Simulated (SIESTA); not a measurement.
**InF3 under changes of volume**

One of the cells (14.389 Å³/atom); the others are scaled copies at fixed shape and fractional positions:

```
In F
1.0
     2.60214    1.50235    4.90751
    -2.60214    1.50235    4.90751
     0.00000   -3.00469    4.90751
In F
2 6
Direct
  0.50000 0.50000 0.50000
  0.00000 0.00000 0.00000
  0.60429 0.89571 0.25000
  0.10429 0.75000 0.39571
  0.75000 0.39571 0.10429
  0.39571 0.10429 0.75000
  0.25000 0.60429 0.89571
  0.89571 0.25000 0.60429
```

The cell comes from a database or a generator and needn't be the stable form of this composition.

- Program: SIESTA 5.4.2
- Functional: LDA
- Potentials or basis: PseudoDojo 0.4 standard (LDA files)
- Basis: DZP (energy shift 0.003 Ry; two zetas on semicore shells)
- Grid cutoff: 800 Ry
- Energy shift: 0.003 Ry
- k mesh: 4 × 4 × 4
- Occupations: fermi-dirac, width 0.05 eV
- Spin: no spin polarisation

| volume (Å³/atom) | energy over the lowest point (meV/atom) | pressure (GPa) | gap on the mesh (eV) | largest force (eV/Å) |
| --- | --- | --- | --- | --- |
| 13.525 | 10.52 | 5.8 | 4.33 | 0.453 |
| 13.813 | 2.77 | 2.9 | 4.18 | 0.291 |
| 14.101 | 0.00 | 0.3 | 4.02 | 0.145 |
| 14.389 | 1.70 | -2.1 | 3.88 | 0.012 |
| 14.677 | ? | ? | ? | ? |
| 14.964 | 16.61 | -6.1 | 3.60 | 0.224 |
| 15.252 | 29.02 | -7.7 | 3.46 | 0.327 |

**Question.** What does the run at 14.677 Å³/atom give?

**Answer.** Energy over the lowest point 7.39 meV/atom; pressure -4.2 GPa; gap on the mesh 3.73 eV; largest force 0.112 eV/Å.

Worked out: A Birch-Murnaghan fit of order 3 (a polynomial in V^(-2/3)) to the other rows has its minimum at 14.13 Å³/atom with B0 = V·E''(V) = 120 GPa and B' = 4.6 at fixed shape and positions, which overstates the stiffness. It gives 7.39 meV/atom at 14.677 Å³/atom, against the run's 7.39, and -dE/dV = -4.2 GPa, against -4.2. A straight line through the other rows of the gap, of slope -7.23 eV per unit of ln V, gives 3.74 eV, against the run's 3.73.

Energies are extrapolated to zero smearing.

Caveats: spin-orbit coupling is left out, which moves the levels of the heavy elements; the basis of atomic orbitals isn't converged, which shifts pressures, moduli and gaps.

A mesh can miss the band edges.

Time and hardware: 7 timed runs behind this (LDA single point; inputs of 8 atoms) took 2.1 to 2.7 min of wall time each (median 2.4 min), on one thread of Arm Neoverse V2. Launch command of the longest: `siesta InF3.fdf > InF3.out 2>&1`. The hosts were shared with other jobs, which can slow a run.
